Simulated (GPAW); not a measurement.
Here is a GPAW 26.7.0 calculation.

The input run.py:

```python
from ase import Atoms
from ase.dft.bandgap import bandgap
from ase.io import write
from ase.units import GPa
from gpaw import GPAW, PW

atoms = Atoms(['Au', 'Rb'],
              cell=[[4.098, 0.0, 0.0],
                    [0.0, 4.098, 0.0],
                    [0.0, 0.0, 4.098]],
              scaled_positions=[[0.0, 0.0, 0.0],
                                [0.5, 0.5, 0.5]],
              pbc=True)

calc = GPAW(mode=PW(600),
            xc='MGGA_X_R2SCAN+MGGA_C_R2SCAN',
            kpts={'size': (7, 7, 7), 'gamma': True},
            occupations={'name': 'fermi-dirac', 'width': 0.05},
            nbands=20,
            convergence={'density': 1e-05, 'energy': 1e-05},
            maxiter=150,
            txt='gpaw.txt')
atoms.calc = calc
energy = atoms.get_potential_energy()
forces = atoms.get_forces()
stress = atoms.get_stress()
calc.write('gs.gpw')
write('result.traj', atoms)
print(f'Energy: {energy:.6f} eV')
print('Forces (eV/A):')
print(forces.round(4))
print('Stress (GPa):', (stress / GPa).round(3))
print('Fermi level:', round(calc.get_fermi_level(), 4), 'eV')
print(f'Gap: {bandgap(calc)[0]:.4f} eV, direct: {bandgap(calc, direct=True)[0]:.4f} eV')

path = atoms.cell.bandpath('GXMGRX,MR', npoints=60, eps=1e-4)
bs_calc = calc.fixed_density(kpts=path, symmetry='off', nbands=34,
                             convergence={'bands': 'CBM+6.0', 'eigenstates': 1e-6}, txt='bands.txt')
bs = bs_calc.band_structure()
bs.write('bs.json')
print(f'Gap on the path: {bandgap(bs_calc)[0]:.4f} eV')
```

Potentials or basis: GPAW PAW data sets (gpaw-data 1.2.1), pw.

Run with:

```console
$ OMP_NUM_THREADS=1 python run.py
```

Predict the band gap along the path.

0.49 eV, indirect (least direct gap 1.87 eV).

What does it give for the pressure?

0.0 GPa.

Levels at the corners of the path, in eV from the valence-band top:
```csv
point,band 6,band 7,band 8,band 9,band 10,band 11,band 12,band 13,band 14,band 15
Γ,-3.20,-3.20,-2.69,-2.69,-2.69,5.01,5.01,6.68,6.68,6.68
X,-2.97,-2.76,-2.76,-2.66,-1.64,0.49,4.99,5.25,5.25,9.23
M,-3.12,-2.87,-2.87,-2.44,-1.36,2.82,2.82,5.03,7.93,7.93
Γ,-3.20,-3.20,-2.69,-2.69,-2.69,5.01,5.01,6.68,6.68,6.68
R,-2.87,-2.87,-2.43,-2.43,0.00,1.87,1.87,1.87,8.70,8.70
X,-2.97,-2.76,-2.76,-2.66,-1.64,0.49,4.99,5.25,5.25,9.23
M,-3.12,-2.87,-2.87,-2.44,-1.36,2.82,2.82,5.03,7.93,7.93
R,-2.87,-2.87,-2.43,-2.43,0.00,1.87,1.87,1.87,8.70,8.70
```

Caveat: with these Cu and Au data sets, volumes or pressures lay over 1.5 % or 2 GPa off other programs in two to four cells of ten; the PAW data sets were made with another functional, which shifts forces and pressure a little; spin-orbit coupling is left out, which moves the levels of the heavy elements.

The r2SCAN band structure behind this (2 atoms in its input) took 2.8 min of wall time on one thread of Arm Neoverse V1. The host was shared, so the time is rough.
